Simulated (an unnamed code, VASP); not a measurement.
**One calculation of ZrS, two programs**

```
Zr S
1.0
     0.00000    2.61426    2.61426
     2.61426    0.00000    2.61426
     2.61426    2.61426    0.00000
Zr S
1 1
Direct
  0.00000 0.00000 0.00000
  0.50000 0.50000 0.50000
```

Alike in both runs: functional PBE; k mesh 14 × 14 × 14; occupations gaussian, width 0.1 eV; no spin polarisation.

The unnamed code relaxed the structure, and its values are those at the end. VASP's run is a single point on that final structure, the one shown.

|  | VASP | unnamed code |
| --- | --- | --- |
| version | VASP 6.6.1 | unnamed code |
| potentials or method | VASP PAW PBE potentials, release 64 (Zr_sv, S) | scalar-relativistic, plane waves, PAW |
| plane-wave cutoff (eV) | 520 | 420 |
| valence electrons in the cell | 18 | 18 |

```tsv
	VASP	unnamed code	unnamed code less VASP
gap on the k mesh at the Fermi level (eV)	none	none	-
pressure (GPa)	0.0	0.0	-0.05
```

A gap of «none» marks a metal or a gap that the smearing closes.
